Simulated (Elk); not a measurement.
## Deep levels in Hf

```
CELL_PARAMETERS angstrom
4.96233 0.00000 0.00000
-2.48116 4.29750 0.00000
0.00000 0.00000 3.08623
ATOMIC_POSITIONS crystal
Hf 0.66667 0.33333 0.50000
Hf 0.33333 0.66667 0.50000
Hf 0.00000 0.00000 0.00000
```

Atom numbers follow the list: Hf1, Hf2, Hf3.

Structure from Materials Project entry mp-1009460 (possibly hypothetical), not relaxed further.

All numbers below come from DFT, PBE, all-electron APW+lo, Dirac cores, scalar-relativistic bands in Elk 11.2.3 with local patches.

The runs use a Γ-centred 8×8×11 k mesh, Fermi–Dirac smearing of 0.0272 eV, R·Kmax = 8 on the mean sphere radius, lmax = 10, no spin polarisation; no run of a second program bears this one out, and levels, gaps and moments can depend on Elk's basis and start.

Levels are Kohn–Sham eigenvalues in eV below the Fermi level. Cores are solved by the Dirac equation on point nuclei, without Breit or QED terms; the bands are scalar-relativistic. These are initial-state values: measured binding energies are usually larger (except deep s levels of the heaviest atoms), while splittings and shifts carry over better.

Hf1 (sphere radius 2.49 bohr, 69.72 e inside): 1s 65196.9, 2s 11138.5, 2p1/2 10636.9, 2p3/2 9444.9, 3s 2533.9, 3p1/2 2311.7, 3p3/2 2056.3, 3d3/2 1680.73, 3d5/2 1625.02, 4s 506.33, 4p1/2 415.34, 4p3/2 356.88, 4d3/2 207.46, 4d5/2 196.76
Hf3 (sphere radius 2.49 bohr, 69.55 e inside): 1s 65197.2, 2s 11138.8, 2p1/2 10637.2, 2p3/2 9445.2, 3s 2534.2, 3p1/2 2312.0, 3p3/2 2056.6, 3d3/2 1681.02, 3d5/2 1625.31, 4s 506.63, 4p1/2 415.64, 4p3/2 357.18, 4d3/2 207.77, 4d5/2 197.06

What are the spin–orbit splittings of the core shells of Hf3?

2p 1192.0 eV, 3p 255.4 eV, 3d 55.7 eV, 4p 58.5 eV, 4d 10.7 eV.

Shifts from these values (positive: deeper below the Fermi level) under changes of the run:

| change | Hf1 1s (eV) | Hf1 4d5/2 (eV) | Hf3 1s (eV) | Hf3 4d5/2 (eV) |
| --- | --- | --- | --- | --- |
| volume scaled by 0.96 | -0.10 | -0.09 | -0.12 | -0.11 |
| volume scaled by 0.99 | -0.02 | -0.02 | -0.03 | -0.03 |
| volume scaled by 1.02 | +0.05 | +0.04 | +0.06 | +0.05 |
| volume scaled by 1.06 | +0.14 | +0.14 | +0.17 | +0.16 |
| volume scaled by 0.94 | -0.15 | -0.14 | -0.17 | -0.16 |
| volume scaled by 0.98 | -0.05 | -0.05 | -0.06 | -0.05 |
| volume scaled by 1.01 | +0.02 | +0.02 | +0.03 | +0.03 |
| volume scaled by 1.04 | +0.10 | +0.09 | +0.11 | +0.10 |

Cost: 9 timed runs behind this (inputs of 3 atoms) took 81 s to 4.5 min of wall time each (median 3 min), on one thread of Arm Neoverse N1 or Intel Xeon Platinum 8488C (Sapphire Rapids). Launch command: `OMP_NUM_THREADS=1 elk`. The hosts were shared with other jobs.
